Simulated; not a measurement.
Crystal: Al2O3.

```
Al O
1.0
     4.43348   -2.86990    0.00000
     4.43348    2.86990    0.00000
    -2.18855    0.00000    4.65786
Al O
4 6
Cartesian
  6.4838 0.5316 1.9514
  0.1946 -0.5316 2.7064
  5.3895 -0.5316 4.2804
  1.2889 0.5316 0.3775
  1.7649 -0.6086 1.6533
  3.8863 -2.6251 1.1645
  6.0078 -0.6086 0.6756
  4.9135 0.6086 3.0045
  2.7921 2.6251 3.4934
  0.6706 0.6086 3.9822
```

The cell comes from a database or a generator and needn't be the stable form of this composition.

- Program: an electronic-structure code
- Task: relaxation of cell and atoms
- Functional: r2SCAN
- Dispersion: D3(BJ)
- Potentials or basis: built-in PAW
- Cutoff: 500 eV (not typed: the program's choice for these potentials)
- k mesh: 6 × 6 × 6
- Occupations: fermi-dirac, width 0.05 eV
- Spin: no spin polarisation

At the start: volume 11.85 Å³/atom.

How do energy, volume and symmetry change on relaxing?

It ends after 8 steps and the volume is 11.42 Å³/atom (-3.6 %); space group C2/c (No. 15, to 0.05 Å).

Step by step:
```
step  energy change (eV)  largest force (eV/Å)  volume (Å³)
   1              0.0000                0.2234       118.53
   2             -0.0530                0.1458       116.50
   3             -0.0794                0.0234       113.94
   4             -0.0797                0.0153       114.08
   5             -0.0798                0.0057       114.22
   6             -0.0780                0.0060       114.22
   7             -0.0780                0.0032       114.20
   8             -0.0780                0.0032       114.20
```

Final structure:
```xyz
10
Lattice="4.3444 -2.8476 0.0107 4.3444 2.8476 0.0107 -2.1333 0.0000 4.6105" Properties=species:S:1:pos:R:3 pbc="T T T"
Al    6.3546    0.5185    1.9498
Al    0.2009   -0.5185    2.6821
Al    5.2880   -0.5185    4.2550
Al    1.2675    0.5185    0.3769
O     1.7515   -0.6152    1.6326
O     3.8111   -2.6071    1.1633
O     5.8707   -0.6152    0.6940
O     4.8040    0.6152    2.9993
O     2.7444    2.6071    3.4686
O     0.6849    0.6152    3.9379
```

Caveat: the plane-wave basis is chosen anew once the cell has moved, so the energies of steps on either side of that aren't comparable; the PAW data sets come from PBE, with cores solved anew for the run's functional, which leaves a small shift of forces and pressure; the dispersion damping was fitted for another functional or another form of the correction.

The r2SCAN+D3(BJ) cell relaxation behind this (10 atoms in its input) took 67 s of wall time on 4 threads of Arm Neoverse V2, with a peak memory of 0.83 GiB. The command was `dft run input.yaml --threads 4 --pin off --max-ram 11264MiB --backend cpu --events-out ev --progress --plain --runs-dir out`. The host was shared, and the program was a development build.
